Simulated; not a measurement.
A plane-wave DFT run (scalar-relativistic PAW potentials unless the input names others): input and command.

```yaml
crystal:
  lattice:
    - [2.5115635512, 0.0, 0.0]
    - [-1.2557817756, 2.1750778385, 0.0]
    - [0.0, 0.0, 8.3607135973]
  atoms:
    - { symbol: C, position: [0.3333333333, 0.6666666667, 0.0313659012] }
    - { symbol: C, position: [0.3333333333, 0.6666666667, 0.5313659012] }
    - { symbol: C, position: [0.6726390419, 0.3333333333, 0.2813659012] }
    - { symbol: C, position: [0.6606942914, 0.3333333333, 0.7813659012] }
    - { symbol: C, position: [0.3391827093, 0.6666666667, 0.2186340988] }
    - { symbol: C, position: [0.3274839573, 0.6666666667, 0.7186340988] }
    - { symbol: C, position: [0.6678725135, 0.3333333333, 0.4686340988] }
    - { symbol: C, position: [0.6654608199, 0.3333333333, 0.9686340988] }
basis:
  ecutwfc: 420
kpoints:
  mp_grid: { grid: [12, 12, 4] }
hamiltonian:
  xc: pbe
  pseudopotentials: { kind: nc }
scf:
  occupations: { method: gaussian, width: 0.05 }
  max_iter: 75
output:
  forces: true
  eigenvalues: true
  stress: true
magnetization:
  spin_polarized: true
  spin_orbit: true
```

```bash
dft run input.yaml --threads 2 --pin off --max-ram 5120MiB --backend cpu --events-out ev --progress --plain --runs-dir out
```

Q: What is wrong with this input?

A: The program refuses it, because of spin-orbit coupling on scalar files and without noncollinear: true (magnetization: not typed → {"spin_polarized": true, "spin_orbit": true}; hamiltonian.pseudopotentials: not typed → {"kind": "nc"}). Without those keys it is accepted.

Abridged log:
```
Error: 2 input errors — fix all and re-run
  1. inconsistent input (magnetization.spin_orbit, magnetization.noncollinear): true requires noncollinear: true — spin–orbit coupling acts on 2-spinor wavefunctions; set both flags
  2. inconsistent input (magnetization.spin_orbit, hamiltonian.pseudopotentials.kind): true requires a fully-relativistic hamiltonian.pseudopotentials.kind (nc_fr or paw_fr), or kind: all_electron without datasets and paw, which then solves Dirac's equation on LAPW. paw_fr resolves this project's PAW files (source: dft) by j as it reads them
```